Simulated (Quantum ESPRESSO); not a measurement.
Crystal: SnS.

```
CELL_PARAMETERS angstrom
11.20000 0.00000 0.00000
0.00000 3.98700 0.00000
0.00000 0.00000 4.33400
ATOMIC_POSITIONS crystal
Sn 0.88060 0.75000 0.88020
Sn 0.61940 0.25000 0.38020
Sn 0.38060 0.75000 0.61980
Sn 0.11940 0.25000 0.11980
S 0.14920 0.75000 0.52070
S 0.35080 0.25000 0.02070
S 0.64920 0.75000 0.97930
S 0.85080 0.25000 0.47930
```

Base run:

```yaml
Program: Quantum ESPRESSO 7.5
Functional: PBE
Potentials_or_basis: SSSP 1.3 efficiency PBE
Cutoff: 816 eV
Density_cutoff: 6531 eV
k_mesh: 3 × 7 × 6
Occupations: fermi-dirac, width 0.05 eV
Spin: no spin polarisation
```

Its results: band gap on the k mesh 0.95 eV, indirect (least direct gap 1.02 eV); pressure 2.4 GPa; largest force 0.143 eV/Å.

Task: The run is repeated on the same cell with these changes: functional from PBE to PBEsol; potentials or basis from SSSP 1.3 efficiency PBE to GBRV 1.5 PBEsol; cutoff from 816 eV to 925 eV; density cutoff from 6531 eV to 7401 eV. What comes out?

Result: Band gap on the k mesh 0.90 eV, indirect (least direct gap 0.94 eV); pressure -0.9 GPa; largest force 0.071 eV/Å.

Caveats: spin-orbit coupling is left out, which moves the levels of the heavy elements; the mesh misses the band edges, which the band path finds closer together; some levels on the path didn't converge (some runs).

Wall time of the runs with 8 atoms in the input: PBE band structure, 6.5 min; PBEsol band structure, 11 min. They ran on 2 MPI ranks of Intel Xeon 6975P-C (Granite Rapids). The times give a sense of scale, and aren't a controlled comparison. The hosts were shared, so the times are rough.
